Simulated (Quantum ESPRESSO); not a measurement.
# FePt3 (Isoferroplatinum) under changes of volume

One of the cells (14.423 Å³/atom); the others are scaled copies at fixed shape and fractional positions:

```
Pt Fe
1.0
     3.86400    0.00000    0.00000
     0.00000    3.86400    0.00000
     0.00000    0.00000    3.86400
Pt Fe
3 1
Direct
  0.50000 0.50000 0.00000
  0.50000 0.00000 0.50000
  0.00000 0.50000 0.50000
  0.00000 0.00000 0.00000
```

```yaml
Program: Quantum ESPRESSO 7.5
Functional: AM05
Potentials_or_basis: PseudoDojo 0.4.1 SR PBE standard
Cutoff: 1225 eV
Density_cutoff: 4898 eV
k_mesh: 5 × 5 × 5
Occupations: fermi-dirac, width 0.05 eV
Spin: collinear spin, ferromagnetic start
Starting_moments: "[0.0, 0.0, 0.0, 3.0] μB"
```

```csv
volume (Å³/atom),energy over the lowest point (meV/atom),pressure (GPa),moment (μB per cell)
13.557,32.07,15.5,4.44
13.846,10.34,8.7,4.46
14.134,0.10,2.7,4.49
14.423,0.00,-2.6,4.51
14.711,8.86,-7.3,4.53
15.000,25.62,-11.4,4.54
15.288,?,?,?
```

What does the run at 15.288 Å³/atom give?

Energy over the lowest point 49.36 meV/atom; pressure -15.0 GPa; moment 4.56 μB per cell.

Worked out: A Birch-Murnaghan fit of order 3 (a polynomial in V^(-2/3)) to the other rows has its minimum at 14.28 Å³/atom with B0 = V·E''(V) = 261 GPa and B' = 5.2. It gives 49.31 meV/atom at 15.288 Å³/atom, against the run's 49.36, and -dE/dV = -15.0 GPa, against -15.0. A straight line through the other rows of the moment, of slope 0.0723 μB per Å³/atom, extrapolates to 4.57 μB, against the run's 4.56.

Energies are extrapolated to zero smearing.

Caveats: the potentials were made for another functional, which shifts forces and pressure.

Timing: 7 timed runs behind this (AM05 single point; inputs of 4 atoms) took 1.9 to 2 min of wall time each (median 2 min), on one thread of Intel Xeon at 2.8 GHz (Skylake/Cascade Lake). Launch command: `OMP_NUM_THREADS=1 pw.x -in pw.in > pw.out`. The hosts were shared with other jobs.
